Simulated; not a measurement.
## CeCuGe: settings compared

Run with:

```bash
dft run input.yaml --threads 1 --pin off --max-ram 2560MiB --backend cpu --events-out ev --progress --plain --runs-dir out
```

input.yaml:

```yaml
crystal:
  lattice:
    - [2.164071, 3.74828, 0.0]
    - [-2.164071, 3.74828, 0.0]
    - [0.0, 0.0, 7.957403]
  atoms:
    - { symbol: Ge, position: [0.3333, 0.3334, 0.25] }
    - { symbol: Ge, position: [0.6666, 0.6667, 0.75] }
    - { symbol: Ce, position: [0.0, 0.0, 0.0] }
    - { symbol: Ce, position: [0.0, 0.0, 0.5] }
    - { symbol: Cu, position: [0.3333, 0.3334, 0.75] }
    - { symbol: Cu, position: [0.6666, 0.6667, 0.25] }
  symmetry: { tolerance: 0.0003 }
kpoints:
  mp_grid: { grid: [5, 5, 3], shift: [0, 0, 0] }
magnetization:
  spin_polarized: false
scf:
  occupations: { method: fermi_dirac }
hamiltonian:
  pseudopotentials: { kind: paw }
  xc: pbe
basis:
  ecutwfc: 420
output:
  forces: true
  stress: true
  eigenvalues: true
  write_density: true
  write_potential: true
  elf: true
  volumetric_format: npy
```

Origin of the cell: a database entry, scaled a little.

The smearing width isn't typed, so it takes its default of 0.1 eV.

Output of this run (shortened):

```
SCF iter   1: F=—  HF=-34995.097964 eV  Δρ=3.31e-3  dr2=1.45e-2
SCF iter   2: F=—  HF=-34995.098787 eV  Δρ=1.85e-3  dr2=4.77e-3
SCF iter   3: F=—  HF=-34995.099914 eV  Δρ=1.20e-3  dr2=9.38e-4
SCF iter   4: F=—  HF=-34995.099445 eV  Δρ=1.60e-4  dr2=3.97e-5
SCF iter   5: F=—  HF=-34995.099399 eV  Δρ=1.34e-4  dr2=1.25e-5
SCF iter   6: F=—  HF=-34995.099397 eV  Δρ=2.59e-5  dr2=9.90e-7
SCF iter   7: F=—  HF=-34995.099397 eV  Δρ=8.79e-6  dr2=1.05e-7
SCF iter   8: F=-34995.099397 eV  HF=-34995.099397 eV  Δρ=4.25e-6  dr2=2.23e-8
SCF 1 converged in 8 iterations: F = -34995.099397 eV  dr2 = 2.23e-8
SCF converged after 8 iterations
Free energy (F): -34995.099397 eV
Harris-Foulkes:  -34995.099397 eV  (|F-HF|=3.60e-8)
Internal energy: -34994.592746 eV  (E = F + TS)
E sigma→0 (E₀):  -34994.846071 eV
Entropy (-TS):   -0.506651 eV (-84.442 meV/atom)
Fermi energy:    12.637231 eV
--- Per-component energies (eV) ---
  E_band       = -1102.573195
  E_kinetic    = 1562.258465
  E_local      = -16175.604820  (includes V_loc(G=0)·N_el)
  E_nonlocal   = 1527.633572
  E_hartree    = 7146.567215
  E_xc         = -776.473699
  E_vxc        = -855.461110  (∫ρ·V_xc dr)
  E_paw        = -18319.942822  (= ΣΔE_a)
  E_vpaw       = -1454.531483  (= ΣTr[D̂ρ^β])
  E_aug_tail   = 0.001024  (compensation charges beyond the density's cutoff)
  E_ewald      = -9959.031681
  E_smearing   = -0.506651  (= −TS)
  Σ components = -34995.099397   (vs F -34995.099397, Δ=0.00e0)
--- Forces (eV/Å), atoms counted from 1 ---
  atom   1  Ge     0.000000     0.000000     0.000000
  atom   2  Ge     0.000000     0.000000     0.000000
  atom   3  Ce     0.000000     0.000000     0.000000
  atom   4  Ce     0.000000     0.000000     0.000000
  atom   5  Cu     0.000000     0.000000     0.000000
  atom   6  Cu     0.000000     0.000000     0.000000
  max |Σ_I F_I| component: 1.85e-17 eV/Å
--- Stress (GPa, compression-positive) ---
       -3.402219      -0.000000       0.000000
        0.000000      -3.402219       0.000000
        0.000000       0.000000      -2.549658
  P = ⅓ Tr σ = -3.1180 GPa (-31.180 kbar)
```

The same input was run again with these changes:

1. `hamiltonian.xc` pbe → r2scan; `scf.initial_density.chi_scale` default → 0.3
2. `basis.ecutwfc` 420 → "29.4 Ry"
3. `scf.initial_density.chi_scale` default → 0.1
4. `hamiltonian.xc` pbe → lda

```csv
run,end,SCF iterations,P (GPa),max force component (eV/Å),moment (μB),ΔE(σ→0) (meV/atom)
base,converged,8,-3.12,0.000,–,0
1,converged,21,-4.64,0.000,–,–
2,converged,8,-3.11,0.000,–,0.28
3,converged,18,-3.12,0.000,–,0.00
4,converged,9,-9.32,0.000,–,–
```

Energies are compared only where functional, datasets, charge and starting cell are the same.

Caveats of the base run: f shells without a U or exact exchange are poorly placed; no spin polarisation, so a magnetic state may lie lower; no spin-orbit coupling, though heavy elements are present; the k mesh is coarse if the cell is a metal.

Run 1: the cutoff lies below the datasets' advice.
Run 2: the cutoff lies below the datasets' advice.

The base run took 10 s on 1 thread of Arm Neoverse V1, on a shared host, peak memory 0.43 GiB, from the program's own first density.
